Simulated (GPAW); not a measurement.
Runs of GPAW 26.7.0 on Ir. The structure is cubic, space group Fm-3m (No. 225). The conventional cell has a = 3.831 Å, b = 3.831 Å, c = 3.831 Å, α = 90.00°, β = 90.00°, γ = 90.00°. Ir (site symmetry m-3m) has 12 Ir at 2.71 Å as nearest neighbours. 

```tsv
task	level	potentials or basis	cell	k mesh	cutoff (eV)	band path	band points	optimizer	fmax	max steps	mesh quality	gap on the mesh (eV)	pressure (GPa)	relaxed volume (Å³/atom)
band structure	PBEsol	PAW data sets generated in the run's folder for this functional, pw	as given	12 × 12 × 12	600	GXWKGLUWLK,UX	100	-	-	-	not flagged	-	-2.0	-
relaxation of cell and atoms	PBEsol+D3(BJ)+ATM	PAW data sets generated in the run's folder for this functional, pw	relaxed	12 × 12 × 12	600	-	-	BFGS	0.02 eV/Å	60	not flagged	none	-0.1	(a)
relaxation of cell and atoms	PBEsol+D3(BJ)	PAW data sets generated in the run's folder for this functional, pw	relaxed	12 × 12 × 12	600	-	-	BFGS	0.02 eV/Å	60	not flagged	none	-0.2	13.70
G0W0 quasiparticle levels	LDA	the program's PAW data sets (release 1.2.1) made for this functional, pw	as given	6 × 6 × 6	400	-	-	-	-	-	coarse	none	-	-
relaxation of cell and atoms	PBEsol+D3	PAW data sets generated in the run's folder for this functional, pw	relaxed	12 × 12 × 12	600	-	-	BFGS	0.02 eV/Å	60	not flagged	none	-0.2	13.70
```

Alike in all rows: no spin polarisation; smearing fermi-dirac 0.05 eV.

Q: Fill in the values left out.

A: (a) 13.78.

Caveats: some runs use coarse meshes; the real-space grid changes only in steps as the cell moves (some runs); pairwise dispersion overbinds metals, which lowers pressure and volume (some runs); spin-orbit coupling is left out, which moves the levels of the heavy elements (some runs); G0W0 is unreliable with partly filled bands (some runs); the long-wavelength limit can be off by several per cent where d states take part (some runs).

A k mesh can miss the band edges, and the runs leave out spin-orbit coupling on Ir.

A gap of «none» marks a metal or a gap under the smearing width.

Run times: 5 timed runs behind this took 15 s to 1.7 min of wall time each (median 30 s), on one thread of Arm Neoverse V1 or Arm Neoverse V2. For example: PBEsol band structure, 15 s; PBEsol+D3(BJ) cell relaxation, 30 s; PBEsol+D3 cell relaxation, 30 s. The times give a sense of scale, and aren't a controlled comparison. The hosts were shared with other jobs.
